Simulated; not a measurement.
**Trends among crystals of one structure type (Pm-3m)**

All 4 crystals share space group Pm-3m (No. 221) and the same kinds of sites, 2 atoms in the primitive cell. They are database entries and needn't be the stable phases. The set is a selection: crystals with unstable modes on a coarse mesh or in a metal were left out. Cells are relaxed by PAW under the functional.

Quantity: harmonic phonons by finite displacements (negative means unstable), on a 2×2×2 q mesh. Level: PBEsol, all-electron LAPW, scalar-relativistic.

| crystal | cell (conventional) | k mesh | smearing (eV) | highest mode (cm⁻¹) | lowest at X (cm⁻¹) | lowest at M (cm⁻¹) | lowest at R (cm⁻¹) | highest at Γ (cm⁻¹) |
| --- | --- | --- | --- | --- | --- | --- | --- | --- |
| MgRh | a = 3.083 Å | 12×12×12 | 0.10 | 331 | 139 | 72.2 | 139 | 286 |
| InRh | a = 3.189 Å | 12×12×12 | 0.05 | 210 | 115 | 86.7 | 128 | 178 |
| TiRu | a = 3.046 Å | 12×12×12 | 0.10 | ? | ? | ? | ? | ? |
| HfRu | a = 3.208 Å | 10×10×10 | 0.08 | 209 | 91.2 | 103 | 161 | 173 |

Problem. What did the calculation give for TiRu?

Solution. highest mode = 379 cm⁻¹, lowest at X = 168 cm⁻¹, lowest at M = 168 cm⁻¹, lowest at R = 229 cm⁻¹, highest at Γ = 228 cm⁻¹.

Keep in mind: responses of metals move with mesh and smearing; no spin-orbit coupling on heavy atoms (HfRu).

Cost: 4 of the runs behind this (PBEsol phonon) needed 21 to 65 min of wall time each, on one thread of various AMD EPYC and Arm Neoverse processors. Launch command: `dft run input.yaml --threads 1 --pin off --max-ram 3072MiB --backend cpu --events-out ev --progress --plain --runs-dir out`. The hosts were shared with other jobs. The program was a development build.
